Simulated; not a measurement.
Be:

```
Be
1.0
     2.28530    0.00000    0.00000
    -1.14265    1.97913    0.00000
     0.00000    0.00000    3.58420
Be
2
Cartesian
  1.1427 0.6597 2.6882
  0.0000 1.3194 0.8961
```

Base run:

```yaml
Program: an electronic-structure code
Functional: LDA
Potentials_or_basis: all-electron LAPW, scalar-relativistic
Cutoff: 141 eV (chosen from the basis error)
Basis_error_allowed: 0.001 eV/atom
k_mesh: 13 × 13 × 8
Occupations: fermi-dirac, width 0.05 eV
Spin: no spin polarisation
```

Its results: pressure -8.3 GPa.

**Question.** The run is repeated on the same cell with these changes: functional from LDA to r2SCAN. What comes out?

**Answer.** Pressure -2.8 GPa.

Timing: of two timed runs behind this (inputs of 2 atoms), the shorter took 1.9 s of wall time and the longer 2.5 s, on one thread of Arm Neoverse V2. The hosts were shared, and the program was a development build.
